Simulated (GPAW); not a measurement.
# Ga in GPAW: further runs, part 3 of 3

GPAW 26.7.0.

### Step 5. Relaxation of the atoms, RPBE (the (1 1 0) slab of Ga, cut from the database cell, not relaxed)

Contents of run.py:

```python
import numpy as np
from ase.constraints import FixAtoms
from ase.io import read, write
from ase.optimize import BFGS
from gpaw import GPAW, PW

atoms = read('Ga.xyz')
atoms.pbc = (True, True, False)
atoms.set_constraint(FixAtoms([0, 1, 2]))

calc = GPAW(mode=PW(450),
            xc='RPBE',
            kpts={'size': (9, 9, 1), 'gamma': True},
            occupations={'name': 'fermi-dirac', 'width': 0.05},
            nbands=22,
            convergence={'density': 1e-05, 'energy': 1e-05},
            maxiter=150,
            poissonsolver={'dipolelayer': 'xy'},
            symmetry={'extra_ids': [1, 1, 1, 0, 0, 0], 'tolerance': 0.001},
            txt='gpaw.txt')
atoms.calc = calc
opt = BFGS(atoms, trajectory='relax.traj', logfile='-')
done = opt.run(fmax=0.02, steps=60)
calc.write('gs.gpw')
write('result.traj', atoms)
print('Converged:', done)
print('Cell:', atoms.cell.cellpar().round(4))
print('Volume:', round(atoms.get_volume(), 4))
print(atoms.get_scaled_positions().round(5))

v = calc.get_electrostatic_potential().mean(axis=(0, 1))
z = np.arange(len(v)) * atoms.cell[2, 2] / len(v)
ef = calc.get_fermi_level()
np.savetxt('planar.dat', np.c_[z, v], fmt='%.4f')
below, above = np.interp([1.5, atoms.cell[2, 2] - 1.5], z, v) - ef
print(f'Work functions: bottom {below:.4f} eV, top {above:.4f} eV')
print('Dipole moment:', *calc.get_dipole_moment().round(5), 'e A')
```

Contents of Ga.xyz:

```xyz
6
Lattice="2.9851085407 -0.0000000000 0.0000000000 0.3437091101 2.9652549718 -0.0000000000 0.0000000000 0.0000000000 24.9277792079" Properties=species:S:1:pos:R:3 pbc="T T T"
Ga     1.6644088254      1.4826274859      7.5000000000
Ga     0.0000000000      0.0000000000      9.4855558416
Ga     1.6644088254      1.4826274859     11.4711116831
Ga     0.0000000000      0.0000000000     13.4566675247
Ga     1.6644088254      1.4826274859     15.4422233663
Ga     0.0000000000      0.0000000000     17.4277792079
```

Potentials or basis: the program's PAW data sets (release 1.2.1) made for this functional, pw.

Command:

```sh
OMP_NUM_THREADS=1 python run.py
```

gpaw.txt:

```text
__  _  _
 | _ |_)|_||  |
 |__||  | ||/\| - 26.7.0

Input parameters:
  mode=PW(ecut=450.00000000000006),
  convergence={'density': 1e-05, 'energy': 1e-05},
  kpts=MonkhorstPack(size=(9, 9, 1), gamma=True),
  maxiter=150,
  nbands=22,
  occupations=Occupations(name='fermi-dirac', width=0.05),
  poissonsolver=PoissonSolver(dipolelayer='xy'),
  symmetry=Symmetry(extra_ids=array([1, 1, 1, 0, 0, 0]), tolerance=0.001),
  xc=XC(name='RPBE')

Diagonalizing LCAO Hamiltonian
Converting LCAO to pw mode

       Ga

            Ga

       Ga
[... 17 lines left out ...]
Unit cell  # Å
| periodic |        x |         y |         z |   lengths |    angles |
|----------|----------|-----------|-----------|-----------|-----------|
|      yes | 2.985109 | -0.000000 |  0.000000 |  2.985109 | 90.000000 |
|      yes | 0.343709 |  2.965255 | -0.000000 |  2.985109 | 90.000000 |
|       no | 0.000000 |  0.000000 | 24.927779 | 24.927779 | 83.388228 |

Number of symmetries: 4
Symmetry operations  # r_c * U_cc + t_c -> r_c
|   | kind |            matrix            |
|---|------|------------------------------|
| 0 |  E   |  1, 0, 0,  0, 1, 0,  0, 0, 1 |
| 1 |  σ   |  0, 1, 0,  1, 0, 0,  0, 0, 1 |
| 2 |  σ   |  0,-1, 0, -1, 0, 0,  0, 0, 1 |
| 3 |  C2  | -1, 0, 0,  0,-1, 0,  0, 0, 1 |

BZ-sampling:
  Number of BZ points: 81
  Number of IBZ points: 25

  Monkhorst-Pack size: [9, 9, 1]
  Monkhorst-Pack shift: [0, 0, 0]

K-points  # in reciprocal-cell coordinates
|     |                                coordinates |     weight |
[... 66 lines left out ...]
  Converge bands: occupied
  niter=2

density mixing:
  MSR1-Mixer
  Pratt-step length: 0.05
  Maximum mixing coefficient: 0.75
  Old densities: 10
  SVD Regularization: 0.005
  Good broyden scale: 1.0
  Trust region scale: 1.0
  Backstep threshold: 4.0
  History deletion threshold: 6.0
  Fourier metric: weight=20.0, sigma=0.015

occupation numbers:
  Fermi-Dirac:
    width: 0.0500  # eV

<gpaw.new.pw.poisson.DipoleLayerPWPoissonSolver object>
xc functional:
  name: RPBE with 2 nearest neighbor stencil

convergence criteria:
- Maximum integral of absolute [dens]ity change: 1e-05 electrons / valence electron
- Maximum [total energy] change in last 3 cyles: 1e-05 eV / valence electron
- Maximum integral of absolute [eigenst]ate change: 4e-08 eV^2 / valence electron
maximum number of iterations: 150
[... 825 lines left out ...]
No gap
No difference between direct/indirect transitions
vacuum-level: 5.342  # V
Workfunctions: 3.838, 4.110 eV (top, bottom)

Forces  # eV/Ang
|       x |       y |        z |
|---------|---------|----------|
| 0.00000 | 0.00000 | -0.51916 |  # Ga   0
| 0.00000 | 0.00000 |  0.15377 |  # Ga   1
| 0.00000 | 0.00000 | -0.01546 |  # Ga   2
| 0.00000 | 0.00000 |  0.26659 |  # Ga   3
| 0.00000 | 0.00000 |  0.22542 |  # Ga   4
| 0.00000 | 0.00000 | -0.11088 |  # Ga   5
[... 684 lines left out ...]
SCF iterations
|iter     | |      energy | eigst |  dens |
|---------|-|-------------|-------|-------|
|iter:   1| |  -15.208474 | -2.81 |       |
|iter:   2| |  -16.961166 | -2.93 | -1.17 |
|iter:   3| |  -14.915473 | -4.07 | -0.77 |
|iter:   4| |  -14.871854 | -4.73 | -1.63 |
|iter:   5| |  -14.869692 | -5.95 | -2.03 |
|iter:   6| |  -14.865986 | -4.73 | -2.18 |
|iter:   7| |  -14.864613 | -4.75 | -2.41 |
|iter:   8| |  -14.864078 | -5.30 | -2.56 |
|iter:   9| |  -14.863913 | -5.73 | -2.85 |
|iter:  10| |  -14.863977c| -6.31 | -2.93 |
|iter:  11| |  -14.863807c| -6.42 | -2.82 |
|iter:  12| |  -14.863778 | -7.51c| -3.33 |
|iter:  13| |  -14.863777c| -7.72c| -3.75 |
|iter:  14| |  -14.863777c| -8.07c| -4.39 |
|iter:  15| |  -14.863777c| -8.64c| -4.88 |
|iter:  16| |  -14.863777c| -9.19c| -4.99 |
|iter:  17| |  -14.863777c| -9.65c| -5.52c|
[... 148 lines left out ...]
No gap
No difference between direct/indirect transitions
vacuum-level: 5.343  # V
Workfunctions: 3.846, 4.065 eV (top, bottom)

Forces  # eV/Ang
|       x |       y |        z |
|---------|---------|----------|
| 0.00000 | 0.00000 | -0.49487 |  # Ga   0
| 0.00000 | 0.00000 |  0.13172 |  # Ga   1
| 0.00000 | 0.00000 |  0.37022 |  # Ga   2
| 0.00000 | 0.00000 | -0.01317 |  # Ga   3
| 0.00000 | 0.00000 | -0.00093 |  # Ga   4
| 0.00000 | 0.00000 |  0.00690 |  # Ga   5

# Writing to gs.gpw (mode='')
```

planar.dat:

```text
0.0000 5.3432
0.0997 5.3755
0.1994 5.4052
0.2991 5.4297
0.3988 5.4464
0.4986 5.4526
[... 242 lines left out ...]
24.7284 5.2812
24.8281 5.3109
```

Run time: 17 min. Hardware: 1 thread of Arm Neoverse V1, shared host; peak memory 0.24 GiB.

What came out:

```
Free energy                     : -14.8759 eV
Energy gained by relaxing       : 19.5 meV/atom
Ionic steps                     : 16
Band gap on the k mesh          : none (metal or under the smearing width)
Dipole across the slab          : 0.01 e·Å
Work function of the upper face : 3.85 eV
Work function of the lower face : 4.06 eV
```

The path:
| step | energy change (eV) | largest force (eV/Å) |
| --- | --- | --- |
| 1 | 0.0000 | 0.4103 |
| 2 | -0.0023 | 0.4119 |
| 3 | -0.0306 | 0.4596 |
| 4 | -0.0339 | 0.4745 |
| 5 | -0.0385 | 0.4910 |
| 6 | -0.0450 | 0.5026 |
| 7 | -0.0551 | 0.5097 |
| 8 | -0.0675 | 0.5192 |
| 9 | -0.0784 | 0.5193 |
| 10 | -0.0829 | 0.5080 |
| 11 | -0.0868 | 0.4936 |
| 12 | -0.0932 | 0.4779 |
| 13 | -0.1032 | 0.4713 |
| 14 | -0.1134 | 0.4797 |
| 15 | -0.1162 | 0.4889 |
| 16 | -0.1168 | 0.4949 |

Final structure:
```yaml
crystal:
  lattice:
    - [2.98511, 0.00000, 0.00000]
    - [0.34371, 2.96525, 0.00000]
    - [0.00000, 0.00000, 24.92778]
  atoms:
    - { symbol: Ga, position: [0.50000, 0.50000, 0.30087] }
    - { symbol: Ga, position: [0.00000, 0.00000, 0.38052] }
    - { symbol: Ga, position: [0.50000, 0.50000, 0.46017] }
    - { symbol: Ga, position: [0.00000, 0.00000, 0.54852] }
    - { symbol: Ga, position: [0.50000, 0.50000, 0.63751] }
    - { symbol: Ga, position: [0.00000, 0.00000, 0.72669] }
```

Caveat: the cutoff is short for stress and forces, so pressures can be off by a GPa or more; the real-space grid changes only in steps as the cell moves.

### Step 6. Relaxation of the atoms, r2SCAN (the (1 1 0) slab of Ga, cut from the database cell, not relaxed)

Edit run.py of step 5 so:

```diff
@@ -11,3 +11,3 @@
 calc = GPAW(mode=PW(450),
-            xc='RPBE',
+            xc='MGGA_X_R2SCAN+MGGA_C_R2SCAN',
             kpts={'size': (9, 9, 1), 'gamma': True},
```

Ga.xyz is that of step 5.

Potentials or basis: GPAW PAW data sets (gpaw-data 1.2.1), pw.

Command:

```sh
OMP_NUM_THREADS=1 python run.py
```

Wall time 29 min (1 thread of Arm Neoverse V1, shared host); peak memory 0.28 GiB.

The run converged. Its results:

| Item | Value |
| --- | --- |
| Free energy | -59.8061 eV |
| Energy gained by relaxing | 0.3 meV/atom |
| Ionic steps | 11 |
| Band gap on the k mesh | none (metal or under the smearing width) |
| Dipole across the slab | 0.00 e·Å |
| Work function of the upper face | 4.35 eV |
| Work function of the lower face | 4.39 eV |

Step by step:
```
step  energy change (eV)  largest force (eV/Å)
   1              0.0000                0.0884
   2             -0.0001                0.0888
   3             -0.0014                0.0968
   4             -0.0015                0.0967
   5             -0.0020                0.0928
   6             -0.0021                0.0923
   7             -0.0021                0.0914
   8             -0.0022                0.0903
   9             -0.0022                0.0893
  10             -0.0020                0.0899
  11             -0.0018                0.0918
```

Final structure:
```
Ga
1.0
     2.98511    0.00000    0.00000
     0.34371    2.96525    0.00000
     0.00000    0.00000   24.92778
Ga
6
Cartesian
  1.6644 1.4826 7.5000
  0.0000 0.0000 9.4856
  1.6644 1.4826 11.4711
  0.0000 0.0000 13.4585
  1.6644 1.4826 15.4757
  0.0000 0.0000 17.4978
```

Levels at points of the mesh, in eV from the Fermi level:
| k point | band 7 | band 8 | band 9 | band 10 | band 11 | band 12 |
| --- | --- | --- | --- | --- | --- | --- |
| (0.00, 0.00, 0.00) | -1.86 | 1.34 | 3.54 | 4.59 | 4.65 | 4.67 |

Caveat: the cutoff is short for stress and forces, so pressures can be off by a GPa or more; the real-space grid changes only in steps as the cell moves; the PAW data sets were made with another functional, which shifts forces and pressure a little.

### Step 7. Summary

```csv
level,potentials or basis,gap on the mesh (eV),work function (eV)
LDA,"the program's PAW data sets (release 1.2.1) made for this functional, pw",none,4.50
PBE,"GPAW PAW data sets (gpaw-data 1.2.1), pw",none,4.03
PBEsol,"PAW data sets generated in the run's folder for this functional, pw",none,4.26
RPBE,"the program's PAW data sets (release 1.2.1) made for this functional, pw",none,3.85
r2SCAN,"GPAW PAW data sets (gpaw-data 1.2.1), pw",none,4.35
```

Alike in all rows: task relaxation of the atoms; no spin polarisation; cell atoms relaxed from: the (1 1 0) slab of Ga, cut from the database cell, not relaxed; k mesh 9 × 9 × 1; cutoff (eV) 450; smearing fermi-dirac 0.05 eV.

Caveats: the cutoff is short for stress and forces, so pressures can be off by a GPa or more; the real-space grid changes only in steps as the cell moves; the PAW data sets were made with another functional, which shifts forces and pressure a little (some runs).

Total energies depend on the potentials used, so only differences within one code and one set of settings carry meaning.
